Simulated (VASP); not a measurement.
CuO:

```
Cu O
1.0
     1.99097   -2.15355    0.00000
     1.99097    2.15355    0.00000
     0.00000    0.00000    5.15593
Cu O
2 2
Cartesian
  0.9955 -1.0768 0.0000
  0.9955 1.0768 2.5780
  1.9910 0.0000 1.2890
  1.9910 0.0000 3.8669
```

Measurements of this composition are mostly on another form, of space group No. 15.

- Program: VASP 6.6.1
- Task: single point
- Functional: PBEsol
- Potentials or basis: VASP PAW PBE potentials, release 64 (Cu, O)
- Cutoff: 520 eV
- k mesh: 9 × 9 × 5
- Occupations: fermi-dirac, width 0.05 eV
- Spin: no spin polarisation

On this cell: pressure -5.4 GPa; largest force under 0.003 eV/Å; band gap on the k mesh none (metal or under the smearing width).

The same run follows on a disturbed copy (atoms moved at random, drawn with an rms of 0.05 Å):

```
CELL_PARAMETERS angstrom
1.99097 -2.15355 0.00000
1.99097 2.15355 0.00000
0.00000 0.00000 5.15593
ATOMIC_POSITIONS crystal
Cu 0.50139 0.99208 0.99690
Cu 0.99817 0.48870 0.49358
O 0.49427 0.50718 0.25213
O 0.50850 0.50044 0.74135
```

Problem. What does the disturbed cell give?

Solution. The energy (extrapolated to zero smearing) moves by +7.4 meV/atom; pressure -5.1 GPa; largest force 0.623 eV/Å; band gap on the k mesh none (metal or under the smearing width).

Forces on the atoms (eV/Å):
```
Cu   0.278  0.300 -0.090
Cu   0.202  0.085  0.251
O   -0.182 -0.310 -0.510
O   -0.298 -0.075  0.348
```

Stress tensor (GPa, compression positive):
```
-3.85 -0.88 -0.85
-0.88 -5.27  0.37
-0.85  0.37 -6.26
```

Caveats: the PAW data sets were made with another functional, which shifts forces and pressure a little; the run has no spin polarisation; semilocal functionals often make such compounds metallic where correlation or magnetic order opens a gap, which also shifts bond lengths.

Of two timed runs behind this (PBEsol single point; inputs of 4 atoms), the shorter needed 32 s of wall time and the longer 97 s, on one MPI rank of Intel Xeon 6975P-C (Granite Rapids). Launch command: `mpirun -np 1 vasp_std > vasp.out`. The hosts were shared with other jobs.
